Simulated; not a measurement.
Ba₇Cl₂F₁₂: field gradients at two levels of theory

Cell: a computed structure from the Materials Project (it need not be an observed phase), atoms as given.

```cif
data_Ba7Cl2F12
_symmetry_space_group_name_H-M 'P-6'
_symmetry_Int_Tables_number 174
_cell_length_a 10.6844
_cell_length_b 10.6844
_cell_length_c 4.1829
_cell_angle_alpha 90.000
_cell_angle_beta 90.000
_cell_angle_gamma 120.000
loop_
_atom_site_label
_atom_site_type_symbol
_atom_site_symmetry_multiplicity
_atom_site_Wyckoff_symbol
_atom_site_fract_x
_atom_site_fract_y
_atom_site_fract_z
Ba1 Ba 3 k 0.6214 0.5531 0.5000
Ba4 Ba 3 j 0.7430 0.9663 0.0000
Ba7 Ba 1 c 0.3333 0.6667 0.0000
Cl8 Cl 1 b 0.0000 0.0000 0.5000
Cl9 Cl 1 e 0.6667 0.3333 0.0000
F10 F 3 k 0.3829 0.2796 0.5000
F13 F 3 k 0.5488 0.7647 0.5000
F16 F 3 j 0.7640 0.7290 0.0000
F19 F 3 j 0.4545 0.5108 0.0000
```

One atom of each set is listed.

First run. Computed with an electronic-structure code: DFT, PBE, plane waves and PAW, scalar-relativistic, 420 eV cutoff, Γ-centred 3×3×5 k-points, Fermi–Dirac smearing 0.02 eV.

```tsv
site	V_zz (10²¹ V/m²)	η
Ba1	6.77	0.32
Ba4	-6.66	0.23
Ba7	7.04	0.00
Cl8	0.93	0.00
Cl9	1.26	0.00
F10	0.77	0.05
F13	-1.56	0.01
F16	0.45	0.28
F19	0.77	0.17
```

Second run. The same atoms and settings, except that the gradients are read without the response of the frozen cores to their surroundings (frozen_core: stored), which the first run includes.

Question: Given the first result, estimate the second.

Answer: 

```tsv
site	V_zz	η	change of V_zz
Ba1	6.65	0.30	-0.12
Ba4	-6.49	0.23	+0.17
Ba7	7.00	0.00	-0.04
Cl8	0.91	0.00	-0.02
Cl9	1.24	0.00	-0.02
F10	0.79	0.05	+0.02
F13	-1.59	0.01	-0.03
F16	0.46	0.28	+0.01
F19	0.78	0.17	+0.01
```

The largest change of V_zz is on Ba4, from -6.66 to -6.49. In per cent, |V_zz| changes by -3 to -1 on Ba, -2 to -1 on Cl, +2 on F (all sites that start above 0.5).

Without spin–orbit coupling (the program notes it for Ba) the gradients can shift by some per cent, and by up to a factor of two, as the program warns.

Time and hardware: of two timed runs behind this (inputs of 21 atoms), the shorter needed 62 s of wall time and the longer 64 s, on one thread of Arm Neoverse V2. Launch command: `dft run input.yaml --threads 1 --pin off --max-ram 2560MiB --backend cpu --events-out ev --progress --plain --runs-dir out`. The hosts were shared, and the program was a development build.
